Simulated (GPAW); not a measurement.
The system is ZrC.

```
Zr C
1.0
     0.00000    2.36500    2.36500
     2.36500    0.00000    2.36500
     2.36500    2.36500    0.00000
Zr C
1 1
Direct
  0.50000 0.50000 0.50000
  0.00000 0.00000 0.00000
```

```yaml
Program: GPAW 26.7.0
Task: relaxation of cell and atoms
Functional: PBEsol
Dispersion: D3(BJ)+ATM
Potentials_or_basis: PAW data sets generated in the run's folder for this functional
Cutoff: 800 eV
Basis: pw
k_mesh: 10 × 10 × 10
Occupations: fermi-dirac, width 0.05 eV
Spin: no spin polarisation
```

At the start: pressure -13.3 GPa; volume 13.23 Å³/atom.

Question: How do energy, volume and symmetry change on relaxing?

Answer: Over 4 steps the energy falls by 33.5 meV/atom and the volume is 12.44 Å³/atom (-5.9 %); space group Fm-3m (No. 225, to 0.05 Å).

Step by step:
| step | energy change (eV) | largest force (eV/Å) | pressure (GPa) | volume (Å³) |
| --- | --- | --- | --- | --- |
| 1 | 0.0000 | 0.0000 | -13.35 | 26.46 |
| 2 | -0.0418 | 0.0000 | -8.60 | 25.84 |
| 3 | -0.0669 | 0.0000 | 0.61 | 24.82 |
| 4 | -0.0671 | 0.0000 | -0.02 | 24.89 |

Final structure:
```
Zr C
1.0
     0.00000    2.31732    2.31732
     2.31732    0.00000    2.31732
     2.31732    2.31732    0.00000
Zr C
1 1
Direct
  0.50000 0.50000 0.50000
  0.00000 0.00000 0.00000
```

Caveat: the real-space grid changes only in steps as the cell moves; pairwise dispersion overbinds metals, which lowers pressure and volume.

Run time: the GPAW run behind this (2 atoms in its input) took 1.7 min (wall time) on one thread of Intel Xeon Platinum 8488C (Sapphire Rapids). The host was shared, so the time is rough.
